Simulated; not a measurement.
Runs of the program on P. The structure is trigonal, space group R-3m (No. 166). The conventional cell has a = 3.451 Å, b = 3.451 Å, c = 9.389 Å, α = 90.00°, β = 90.00°, γ = 120.00°. Around P (site symmetry 3m) lie 3 P at 2.29 Å. This isn't the form of P at room conditions, which is orthorhombic.

```tsv
task	level	potentials or basis	spin	cell	cutoff (eV)	smearing	optics k mesh	broadening	basis error allowed	gap on the mesh (eV)	pressure (GPa)	moment (μB)	largest force (eV/Å)
electric field gradients	LDA	all-electron PAW datasets made for the crystal	off	atoms moved at random, drawn with an rms of 0.1 Å	240	gaussian 0.05 eV	-	-	-	none	(a)	-	0.41
single point	r2SCAN	all-electron LAPW, scalar-relativistic	collinear, ferromagnetic start	as given	219	tetrahedron	-	-	0.001 eV/atom	none	1.0	0.00	0.01
optical spectrum	PBEsol	all-electron LAPW, scalar-relativistic	collinear, random start	as given	220	methfessel-paxton 0.01 eV	13 × 13 × 13	0.15 eV	0.001 eV/atom	none	-	0.00	-
single point	PBEsol	all-electron LAPW, scalar-relativistic	off	as given	220	gaussian 0.1 eV	-	-	0.001 eV/atom	none	(c)	-	0.26
band structure	PBEsol	all-electron LAPW, scalar-relativistic	off	atoms moved at random, drawn with an rms of 0.15 Å	205	gaussian 0.05 eV	-	-	0.001 eV/atom	-	-7.9	-	0.83
single point	LDA	all-electron PAW datasets made for the crystal	collinear, antiferromagnetic start	as given	240	fermi-dirac 0.01 eV	-	-	-	none	-2.9	0.00	(b)
```

Alike in all rows: k mesh 9 × 9 × 9.

Question: Estimate the missing entries.

Answer: (a) -3.8; (b) 0.16; (c) -1.8.

Caveats: local fields are left out (some runs).

A k mesh can miss the band edges.

A gap of «none» marks a metal or a gap under the smearing width.

Not every run made on this cell is shown here.

Time and hardware: 6 timed runs behind this (inputs of 2 atoms) needed 5.4 to 79 s of wall time each (median 22 s), on one thread of AMD EPYC 9R45 (Zen 5) or Intel Xeon at 2.7 GHz. Among them: LDA single point, 5.4 s; PBEsol single point, 8.1 s; r2SCAN single point, 28 s; PBEsol band structure, 34 s. The times give a sense of scale, and aren't a controlled comparison. The hosts were shared with other jobs. The program was a development build.
